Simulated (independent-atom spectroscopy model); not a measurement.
Microprobe k-ratios of CoB₂Mo₂

Material: CoB₂Mo₂, density 8.917 g/cm³ (from a DFT-relaxed cell). k-ratios are calculated against notional pure-element standards by Monte Carlo with 8000 tracks; absorption is included, secondary fluorescence is not, and H to Be give no line. Absorption of lines under 1 keV comes from tables that are poor there, so their k-ratios are uncertain by tens of per cent; lines near an edge of the matrix are ill-defined too.

Input settings:

```yaml
task: "epma"
elements: ["Co", "B", "Mo"]
counts: [1, 2, 2]
density: 8.917   # g/cm^3
beam_energy: 20.0   # keV
take_off_angle: 40   # deg
```

Beam 20 keV at normal incidence, take-off angle 40°.

| line | mass share (%) | k-ratio | k / mass fraction | escaping fraction | mean depth (nm) |
| --- | --- | --- | --- | --- | --- |
| Co Kα | 21.6 | 0.215 | 0.99 | 0.94 | 250 |
| B Kα | 7.9 | 0.0669 | 0.84 | 0.11 | 350 |
| Mo Lα | 70.4 | 0.660 | 0.94 | 0.74 | 310 |

Run: 0.91 s of CPU time on 1 thread of Intel(R) Xeon(R) Processor @ 2.60GHz (shared host), peak memory 0.87 GiB. The time includes the standards where they had not yet been cached.
